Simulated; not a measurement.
The system is NbCo2.

```xyz
6
Lattice="0.0000 3.3870 3.3870 3.3870 0.0000 3.3870 3.3870 3.3870 0.0000" Properties=species:S:1:pos:R:3 pbc="T T T"
Nb    5.0805    5.0805    5.0805
Nb    3.3870    3.3870    3.3870
Co    2.5402    0.8468    2.5402
Co    2.5402    2.5402    0.8468
Co    0.8468    2.5402    2.5402
Co    0.8468    0.8468    0.8468
```

Base run:

* Program: an electronic-structure code
* Functional: PBEsol
* Potentials or basis: built-in PAW
* Cutoff: 420 eV (not typed: the program's choice for these potentials)
* k mesh: 7 × 7 × 7
* Occupations: fermi-dirac, width 0.05 eV
* Spin: no spin polarisation

Its results: band gap on the k mesh none (metal or under the smearing width); pressure -13.1 GPa.

Question: The run is repeated on the same cell with these changes: spin from no spin polarisation to collinear spin, random start. What comes out?

Answer: Band gap on the k mesh none (metal or under the smearing width); pressure -12.8 GPa; net moment -0.95 μB per cell; site moments Nb +0.03; Co -0.26 μB.

Caveats: the PAW data sets come from PBE, with cores solved anew for the run's functional, which leaves a small shift of forces and pressure; the starting moments weren't kept (some runs).

Timing: of two timed runs behind this (PBEsol single point; inputs of 6 atoms), the shorter took 2.1 s of wall time and the longer 79 s, on 2 threads of Intel Xeon 6975P-C (Granite Rapids). The hosts were shared with other jobs. The program was a development build.
